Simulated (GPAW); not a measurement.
# BaTiO3 (P4mm) in GPAW: further runs

One crystal, BaTiO3, is run at these levels: revPBE, BP86+D3; tasks: relaxation of cell and atoms.

Program: GPAW 26.7.0. These are calculated values, not measurements. Logs are shortened: lines on timing, memory, paths and dates and some standing lists are left out, and cuts for length are marked. The log counts tension as positive stress, the text compression.

## 1. The crystal as given

It takes space group P4mm (No. 99, tetragonal). Conventional cell: a = 4.000 Å, b = 4.000 Å, c = 4.018 Å, α = 90.00°, β = 90.00°, γ = 90.00°. Around Ba (site symmetry 4mm) lie 12 O at 2.79 to 2.88 Å. Ti (site symmetry 4mm) has 6 O at 1.89 to 2.13 Å as nearest neighbours. Around O (site symmetry 2mm) lie 2 Ti at 2.00 Å. O (site symmetry 4mm) has 2 Ti at 1.89 to 2.13 Å as nearest neighbours.

## 2. Relaxation of cell and atoms, revPBE

Contents of run.py:

```python
from ase.filters import FrechetCellFilter
from ase.io import write
from ase.optimize import BFGS
from ase.spacegroup import crystal
from gpaw import GPAW, PW

# Ba 1a
# Ti 1b
# O 2c
# O 1b
atoms = crystal(['Ba', 'Ti', 'O', 'O'],
                basis=[[0.0, 0.0, 0.0],
                       [0.5, 0.5, 0.49],
                       [0.0, 0.5, 0.517],
                       [0.5, 0.5, 0.019]],
                spacegroup=99, setting=1,  # P4mm
                cellpar=[3.9998, 3.9998, 4.018, 90.0, 90.0, 90.0],
                primitive_cell=True)

calc = GPAW(mode=PW(800),
            xc='revPBE',
            kpts={'size': (4, 4, 4), 'gamma': True},
            occupations={'name': 'fermi-dirac', 'width': 0.05},
            nbands=36,
            convergence={'density': 1e-06, 'energy': 1e-06, 'eigenstates': 1e-10},
            maxiter=150,
            txt='gpaw.txt')
atoms.calc = calc
opt = BFGS(FrechetCellFilter(atoms), trajectory='relax.traj', logfile='-')
done = opt.run(fmax=0.01, steps=40)
calc.write('gs.gpw')
write('result.traj', atoms)
print('Converged:', done)
print('Cell:', atoms.cell.cellpar().round(4))
print('Volume:', round(atoms.get_volume(), 4))
print(atoms.get_scaled_positions().round(5))
```

Potentials or basis: the program's PAW data sets (release 1.2.1) made for this functional, pw.

Started as:

```
> OMP_NUM_THREADS=1 python run.py
```

gpaw.txt:

```text
__  _  _
 | _ |_)|_||  |
 |__||  | ||/\| - 26.7.0

Input parameters:
  mode=PW(ecut=800.0),
  convergence={'density': 1e-06, 'energy': 1e-06, 'eigenstates': 1e-10},
  kpts=MonkhorstPack(size=(4, 4, 4), gamma=True),
  maxiter=150,
  nbands=36,
  occupations=Occupations(name='fermi-dirac', width=0.05),
  xc=XC(name='revPBE')

Diagonalizing LCAO Hamiltonian
Converting LCAO to pw mode
   .---------.
  /|         |
 * |         |
 |O|         |
 | |  OTi    |
 | .---------.
 |/    O    /
 Ba--------*

Atoms  # Å, Bohr magnetons
|   | symbol |        x |        y |        z |    initial magnetic moments |
|---|--------|----------|----------|----------|-----------------------------|
| 0 |     Ba | 0.000000 | 0.000000 | 0.000000 | ( 0.0000,  0.0000,  0.0000) |
| 1 |     Ti | 1.999900 | 1.999900 | 1.968820 | ( 0.0000,  0.0000,  0.0000) |
| 2 |      O | 0.000000 | 1.999900 | 2.077306 | ( 0.0000,  0.0000,  0.0000) |
| 3 |      O | 1.999900 | 0.000000 | 2.077306 | ( 0.0000,  0.0000,  0.0000) |
| 4 |      O | 1.999900 | 1.999900 | 0.076342 | ( 0.0000,  0.0000,  0.0000) |

Unit cell  # Å
| periodic |        x |        y |        z |  lengths |    angles |
|----------|----------|----------|----------|----------|-----------|
|      yes | 3.999800 | 0.000000 | 0.000000 | 3.999800 | 90.000000 |
|      yes | 0.000000 | 3.999800 | 0.000000 | 3.999800 | 90.000000 |
|      yes | 0.000000 | 0.000000 | 4.018000 | 4.018000 | 90.000000 |

Number of symmetries: 8
Symmetry operations  # r_c * U_cc + t_c -> r_c
|   | kind |            matrix            |
|---|------|------------------------------|
| 0 |  E   |  1, 0, 0,  0, 1, 0,  0, 0, 1 |
| 1 |  σ   |  1, 0, 0,  0,-1, 0,  0, 0, 1 |
| 2 |  σ   |  0, 1, 0,  1, 0, 0,  0, 0, 1 |
| 3 |  C4  |  0, 1, 0, -1, 0, 0,  0, 0, 1 |
| 4 |  C4  |  0,-1, 0,  1, 0, 0,  0, 0, 1 |
| 5 |  σ   |  0,-1, 0, -1, 0, 0,  0, 0, 1 |
| 6 |  σ   | -1, 0, 0,  0, 1, 0,  0, 0, 1 |
| 7 |  C2  | -1, 0, 0,  0,-1, 0,  0, 0, 1 |
[... 224 lines left out ...]
Stress tensor  # eV/Ang^3
|         x |         y |         z |
|-----------|-----------|-----------|
| -0.041304 |  0.000000 | -0.000000 |
|  0.000000 | -0.041304 |  0.000000 |
| -0.000000 |  0.000000 | -0.047649 |

Forces  # eV/Ang
|        x |       y |        z |
|----------|---------|----------|
|  0.00000 | 0.00000 |  0.06545 |  # Ba   0
| -0.00000 | 0.00000 | -0.15506 |  # Ti   1
|  0.00000 | 0.00000 | -0.08019 |  # O    2
|  0.00000 | 0.00000 | -0.08019 |  # O    3
|  0.00000 | 0.00000 |  0.25070 |  # O    4

Interpolating wave functions to new cell

         O    Ti
            O
              O
       Ba

Atoms  # Å, Bohr magnetons
|   | symbol |        x |        y |        z |    initial magnetic moments |
|---|--------|----------|----------|----------|-----------------------------|
| 0 |     Ba | 0.000000 | 0.000000 | 0.000937 | ( 0.0000,  0.0000,  0.0000) |
| 1 |     Ti | 2.002937 | 2.002937 | 1.970050 | ( 0.0000,  0.0000,  0.0000) |
| 2 |      O | 0.000000 | 2.002937 | 2.079797 | ( 0.0000,  0.0000,  0.0000) |
| 3 |      O | 2.002937 | 0.000000 | 2.079797 | ( 0.0000,  0.0000,  0.0000) |
| 4 |      O | 2.002937 | 2.002937 | 0.080063 | ( 0.0000,  0.0000,  0.0000) |

Unit cell  # Å
| periodic |        x |        y |        z |  lengths |    angles |
|----------|----------|----------|----------|----------|-----------|
|      yes | 4.005873 | 0.000000 | 0.000000 | 4.005873 | 90.000000 |
|      yes | 0.000000 | 4.005873 | 0.000000 | 4.005873 | 90.000000 |
|      yes | 0.000000 | 0.000000 | 4.025039 | 4.025039 | 90.000000 |

Number of symmetries: 8
Symmetry operations  # r_c * U_cc + t_c -> r_c
|   | kind |            matrix            |
|---|------|------------------------------|
| 0 |  E   |  1, 0, 0,  0, 1, 0,  0, 0, 1 |
| 1 |  σ   |  1, 0, 0,  0,-1, 0,  0, 0, 1 |
| 2 |  σ   |  0, 1, 0,  1, 0, 0,  0, 0, 1 |
| 3 |  C4  |  0, 1, 0, -1, 0, 0,  0, 0, 1 |
| 4 |  C4  |  0,-1, 0,  1, 0, 0,  0, 0, 1 |
| 5 |  σ   |  0,-1, 0, -1, 0, 0,  0, 0, 1 |
| 6 |  σ   | -1, 0, 0,  0, 1, 0,  0, 0, 1 |
| 7 |  C2  | -1, 0, 0,  0,-1, 0,  0, 0, 1 |
[... 221 lines left out ...]
Stress tensor  # eV/Ang^3
|         x |         y |         z |
|-----------|-----------|-----------|
| -0.036211 |  0.000000 | -0.000000 |
|  0.000000 | -0.036211 |  0.000000 |
| -0.000000 |  0.000000 | -0.043279 |

Forces  # eV/Ang
|        x |       y |        z |
|----------|---------|----------|
|  0.00000 | 0.00000 |  0.04899 |  # Ba   0
|  0.00000 | 0.00000 | -0.16414 |  # Ti   1
|  0.00000 | 0.00000 | -0.06165 |  # O    2
|  0.00000 | 0.00000 | -0.06165 |  # O    3
| -0.00000 | 0.00000 |  0.23926 |  # O    4

Interpolating wave functions to new cell

         O    Ti
            O
              O
       Ba

Atoms  # Å, Bohr magnetons
|   | symbol |        x |         y |        z |    initial magnetic moments |
|---|--------|----------|-----------|----------|-----------------------------|
| 0 |     Ba | 0.000000 |  0.000000 | 0.008148 | ( 0.0000,  0.0000,  0.0000) |
| 1 |     Ti | 2.030044 |  2.030044 | 1.977951 | ( 0.0000,  0.0000,  0.0000) |
| 2 |      O | 0.000000 |  2.030044 | 2.104413 | ( 0.0000,  0.0000,  0.0000) |
| 3 |      O | 2.030044 | -0.000000 | 2.104413 | ( 0.0000,  0.0000,  0.0000) |
| 4 |      O | 2.030044 |  2.030044 | 0.116378 | ( 0.0000,  0.0000,  0.0000) |

Unit cell  # Å
| periodic |        x |         y |         z |  lengths |    angles |
|----------|----------|-----------|-----------|----------|-----------|
|      yes | 4.060089 | -0.000000 | -0.000000 | 4.060089 | 90.000000 |
|      yes | 0.000000 |  4.060089 | -0.000000 | 4.060089 | 90.000000 |
|      yes | 0.000000 | -0.000000 |  4.090198 | 4.090198 | 90.000000 |
[... 229 lines left out ...]
Gap: 1.757 eV
Transition (v -> c):
  (s=0, k=17, n=19, [0.50, 0.50, 0.50]) -> (s=0, k=0, n=20, [0.00, 0.00, 0.00])
Direct/indirect transitions are different
Direct gap: 2.149 eV
Transition at: (s=0, k=0, n=19, [0.00, 0.00, 0.00])

Stress tensor  # eV/Ang^3
|         x |        y |         z |
|-----------|----------|-----------|
|  0.003921 | 0.000000 | -0.000000 |
|  0.000000 | 0.003921 |  0.000000 |
| -0.000000 | 0.000000 | -0.011886 |

Forces  # eV/Ang
|       x |       y |        z |
|---------|---------|----------|
| 0.00000 | 0.00000 | -0.07470 |  # Ba   0
| 0.00000 | 0.00000 | -0.21805 |  # Ti   1
| 0.00000 | 0.00000 |  0.07276 |  # O    2
| 0.00000 | 0.00000 |  0.07276 |  # O    3
| 0.00000 | 0.00000 |  0.14956 |  # O    4

Interpolating wave functions to new cell

         O    Ti
            O
              O
       Ba
[... 269 lines left out ...]
         O    Ti
            O

              O
       Ba

Atoms  # Å, Bohr magnetons
|   | symbol |        x |         y |        z |    initial magnetic moments |
|---|--------|----------|-----------|----------|-----------------------------|
| 0 |     Ba | 0.000000 |  0.000000 | 0.005401 | ( 0.0000,  0.0000,  0.0000) |
| 1 |     Ti | 2.035948 |  2.035948 | 1.971781 | ( 0.0000,  0.0000,  0.0000) |
| 2 |      O | 0.000000 |  2.035948 | 2.119480 | ( 0.0000,  0.0000,  0.0000) |
| 3 |      O | 2.035948 | -0.000000 | 2.119480 | ( 0.0000,  0.0000,  0.0000) |
| 4 |      O | 2.035948 |  2.035948 | 0.134853 | ( 0.0000,  0.0000,  0.0000) |

Unit cell  # Å
| periodic |        x |         y |         z |  lengths |    angles |
|----------|----------|-----------|-----------|----------|-----------|
|      yes | 4.071895 | -0.000000 | -0.000000 | 4.071895 | 90.000000 |
|      yes | 0.000000 |  4.071895 | -0.000000 | 4.071895 | 90.000000 |
|      yes | 0.000000 | -0.000000 |  4.115808 | 4.115808 | 90.000000 |
[... 4076 lines left out ...]
Forces  # eV/Ang
|        x |        y |        z |
|----------|----------|----------|
|  0.00000 | -0.00000 |  0.00028 |  # Ba   0
|  0.00000 | -0.00000 |  0.00178 |  # Ti   1
| -0.00000 | -0.00000 |  0.00046 |  # O    2
| -0.00000 | -0.00000 |  0.00046 |  # O    3
|  0.00000 |  0.00000 | -0.00304 |  # O    4

# Writing to gs.gpw (mode='')
```

It took 25 min on 1 thread of Arm Neoverse N1, shared host; peak memory 0.41 GiB.

What came out:

```yaml
Free_energy: -37.8226 eV
Relaxed_volume: 13.92 Å³/atom
Relaxed_cell: a = 4.002 Å, b = 4.002 Å, c = 4.346 Å, α = 90.00°, β = 90.00°, γ = 90.00°
Space_group_after_relaxing_to_0.05_Å: P4mm (No. 99)
Energy_gained_by_relaxing: 26.4 meV/atom
Ionic_steps: 19
Pressure_after_relaxing: 0.0 GPa
Largest_force_after_relaxing: 0.003 eV/Å
Band_gap_on_the_k_mesh: 1.81 eV, indirect (least direct gap 2.44 eV)
```

Forces on the atoms (eV/Å):
```
Ba   0.000  0.000  0.000
Ti   0.000  0.000  0.002
O    0.000  0.000  0.000
O    0.000  0.000  0.000
O    0.000  0.000 -0.003
```

The path:
| step | energy change (eV) | largest force (eV/Å) | pressure (GPa) | volume (Å³) |
| --- | --- | --- | --- | --- |
| 1 | 0.0000 | 0.2507 | 6.96 | 64.28 |
| 2 | -0.0145 | 0.2393 | 6.18 | 64.59 |
| 3 | -0.0848 | 0.2181 | 0.22 | 67.42 |
| 4 | -0.0883 | 0.1817 | -0.39 | 67.84 |
| 5 | -0.0924 | 0.1108 | -0.76 | 68.24 |
| 6 | -0.0964 | 0.1217 | -0.70 | 68.48 |
| 7 | -0.1013 | 0.2845 | -0.23 | 68.49 |
| 8 | -0.1084 | 0.3848 | 0.60 | 68.26 |
| 9 | -0.1144 | 0.2960 | 1.02 | 68.14 |
| 10 | -0.1200 | 0.1541 | 0.83 | 68.38 |
| 11 | -0.1261 | 0.1371 | 0.16 | 69.00 |
| 12 | -0.1292 | 0.1075 | -0.33 | 69.59 |
| 13 | -0.1305 | 0.0808 | -0.43 | 69.86 |
| 14 | -0.1313 | 0.0727 | -0.34 | 69.94 |
| 15 | -0.1317 | 0.0606 | -0.12 | 69.85 |
| 16 | -0.1318 | 0.0559 | 0.08 | 69.69 |
| 17 | -0.1318 | 0.0442 | 0.15 | 69.59 |
| 18 | -0.1319 | 0.0208 | 0.12 | 69.57 |
| 19 | -0.1320 | 0.0030 | 0.04 | 69.62 |

Final structure:
```yaml
crystal:
  lattice:
    - [4.00207, 0.00000, 0.00000]
    - [0.00000, 4.00207, 0.00000]
    - [0.00000, 0.00000, 4.34649]
  atoms:
    - { symbol: Ba, position: [0.00000, 0.00000, 0.98175] }
    - { symbol: Ti, position: [0.50000, 0.50000, 0.46601] }
    - { symbol: O, position: [0.00000, 0.50000, 0.52274] }
    - { symbol: O, position: [0.50000, 0.00000, 0.52274] }
    - { symbol: O, position: [0.50000, 0.50000, 0.05043] }
```

Caveat: the k mesh is coarse; the real-space grid changes only in steps as the cell moves; spin-orbit coupling is left out, which moves the levels of the heavy elements. A k mesh can miss the band edges.

## 3. Relaxation of cell and atoms, BP86+D3

Contents of run.py:

```python
from ase.calculators.mixing import SumCalculator
from ase.filters import FrechetCellFilter
from ase.io import read, write
from ase.optimize import BFGS
from dftd3.ase import DFTD3
from gpaw import GPAW, PW, setup_paths

setup_paths.insert(0, '.')

atoms = read('BaTiO3.cif')

calc = GPAW(mode=PW(800),
            xc='GGA_X_B88+GGA_C_P86',
            kpts={'size': (4, 4, 4), 'gamma': True},
            occupations={'name': 'fermi-dirac', 'width': 0.05},
            nbands=36,
            convergence={'density': 1e-05, 'energy': 1e-05},
            maxiter=150,
            txt='gpaw.txt')
atoms.calc = SumCalculator([calc, DFTD3(method='bp', damping='d3zero')])
opt = BFGS(FrechetCellFilter(atoms), trajectory='relax.traj', logfile='-')
done = opt.run(fmax=0.01, steps=100)
calc.write('gs.gpw')
write('result.traj', atoms)
print('Converged:', done)
print('Cell:', atoms.cell.cellpar().round(4))
print('Volume:', round(atoms.get_volume(), 4))
print(atoms.get_scaled_positions().round(5))
```

Contents of BaTiO3.cif:

```cif
data_BaTiO3
_cell_length_a 3.99980000
_cell_length_b 3.99980000
_cell_length_c 4.01800000
_cell_angle_alpha 90.00000000
_cell_angle_beta 90.00000000
_cell_angle_gamma 90.00000000
_space_group_name_H-M_alt 'P4mm'
_space_group_name_Hall 'P 4 -2'
_space_group_IT_number 99
loop_
_space_group_symop_operation_xyz
'x,y,z'
'-y,x,z'
'-x,-y,z'
'y,-x,z'
'-x,y,z'
'y,x,z'
'x,-y,z'
'-y,-x,z'
loop_
_atom_site_label
_atom_site_type_symbol
_atom_site_symmetry_multiplicity
_atom_site_Wyckoff_symbol
_atom_site_fract_x
_atom_site_fract_y
_atom_site_fract_z
_atom_site_occupancy
Ba1 Ba 1 a 0.0000000000 0.0000000000 0.0000000000 1
Ti1 Ti 1 b 0.5000000000 0.5000000000 0.4900000000 1
O1 O 2 c 0.0000000000 0.5000000000 0.5170000000 1
O2 O 1 b 0.5000000000 0.5000000000 0.0190000000 1
```

Potentials or basis: PAW data sets generated in the run's folder for this functional, pw.

Started as:

```
> gpaw-setup -f GGA_X_B88+GGA_C_P86 Ba O Ti
> OMP_NUM_THREADS=1 python run.py
```

Run time: 12 min. Hardware: 1 thread of Arm Neoverse N1, shared host; peak memory 0.32 GiB.

The run converged. Its results:

| Quantity | Value |
| --- | --- |
| Free energy | -40.7739 eV |
| Relaxed volume | 12.90 Å³/atom |
| Relaxed cell | a = 3.974 Å, b = 3.974 Å, c = 4.084 Å, α = 90.00°, β = 90.00°, γ = 90.00° |
| Space group after relaxing (to 0.05 Å) | P4mm (No. 99) |
| Energy gained by relaxing | 2.6 meV/atom |
| Ionic steps | 12 |
| Pressure after relaxing | 0.1 GPa |
| Largest force after relaxing | 0.009 eV/Å |
| Band gap on the k mesh | 1.84 eV, indirect (least direct gap 2.27 eV) |
| Dispersion energy per atom | -0.315 eV |

Forces in eV/Å, atoms in the order of the input:
```
Ba   0.000  0.000 -0.008
Ti   0.000  0.000 -0.006
O    0.000  0.000  0.009
O    0.000  0.000  0.009
O    0.000  0.000 -0.004
```

Stress tensor (GPa, compression positive):
```
0.12 0.00 0.00
0.00 0.12 0.00
0.00 0.00 0.03
```

The path:
```
step  energy change (eV)  largest force (eV/Å)  pressure (GPa)  volume (Å³)
   1              0.0000                0.2915           -0.85        64.28
   2             -0.0019                0.2389           -0.66        64.24
   3             -0.0057                0.0808            0.48        64.06
   4             -0.0063                0.0315            0.28        64.10
   5             -0.0070                0.0458            0.14        64.14
   6             -0.0093                0.1272           -0.12        64.26
   7             -0.0112                0.1454           -0.11        64.36
   8             -0.0123                0.0842            0.11        64.41
   9             -0.0126                0.0619            0.20        64.43
  10             -0.0129                0.0465            0.23        64.45
  11             -0.0131                0.0174            0.17        64.48
  12             -0.0132                0.0093            0.09        64.51
```

Final structure:
```
Ba Ti O
1.0
     3.97413    0.00000    0.00000
     0.00000    3.97413    0.00000
     0.00000    0.00000    4.08449
Ba Ti O
1 1 3
Direct
  0.00000 0.00000 0.99717
  0.50000 0.50000 0.48017
  0.00000 0.50000 0.51808
  0.50000 0.00000 0.51808
  0.50000 0.50000 0.02963
```

Levels at points of the mesh, in eV from the valence-band top:
```
           k point  band 16  band 17  band 18  band 19  band 20  band 21  band 22  band 23  band 24  band 25
(0.00, 0.00, 0.00)    -1.47    -1.26    -0.58    -0.44    -0.44     1.84     2.26     2.26     4.11     4.24
(0.00, 0.00, 0.50)    -2.04    -2.01    -2.00    -0.71    -0.71     1.97     3.56     3.56     4.10     6.06
(0.50, 0.00, 0.00)    -1.98    -1.92    -1.72    -1.25    -1.06     2.37     3.55     3.62     4.16     5.83
(0.50, 0.00, 0.50)    -2.69    -1.77    -1.03    -0.98    -0.33     3.58     3.59     3.91     4.93     7.49
(0.50, 0.50, 0.00)    -2.87    -1.87    -1.06    -1.06    -0.07     3.65     3.65     4.02     4.52     7.72
(0.50, 0.50, 0.50)    -2.50    -2.50    -0.26    -0.26     0.00     4.16     4.16     4.22     6.38     6.64
```

Caveat: the k mesh is coarse; the real-space grid changes only in steps as the cell moves; spin-orbit coupling is left out, which moves the levels of the heavy elements. A k mesh can miss the band edges.
